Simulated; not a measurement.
Crystal: NbRu3.

```
Ru Nb
1.0
     3.88511    0.00000    0.00000
     0.00000    3.88511    0.00000
     0.00000    0.00000    3.88511
Ru Nb
3 1
Direct
  0.50000 0.00000 0.50000
  0.50000 0.50000 0.00000
  0.00000 0.50000 0.50000
  0.00000 0.00000 0.00000
```

The cell comes from a database or a generator and needn't be the stable form of this composition.

Base run:

| Item | Value |
| --- | --- |
| Program | unnamed code |
| Functional | PBEsol |
| Potentials or basis | all-electron LAPW, inner shells corrected to Dirac's equation |
| Cutoff | 241 eV (chosen from the basis error) |
| Basis error allowed | 0.002 eV/atom |
| k mesh | 7 × 7 × 7 |
| Occupations | fermi-dirac, width 0.05 eV |
| Spin | no spin polarisation |

Its results: pressure -7.3 GPa.

Q: The run is repeated on the same cell with these changes: potentials or basis from all-electron LAPW, inner shells corrected to Dirac's equation to all-electron LAPW, non-relativistic. What comes out?

A: Pressure -1.8 GPa.

Caveats: relativity is left out, which matters for the heavier elements (some runs).

Time and hardware: of two timed runs behind this (PBEsol band structure; inputs of 4 atoms), the shorter took 20 s of wall time and the longer 21 s, on 2 threads of Arm Neoverse V2. The hosts were shared with other jobs. The program was a development build.
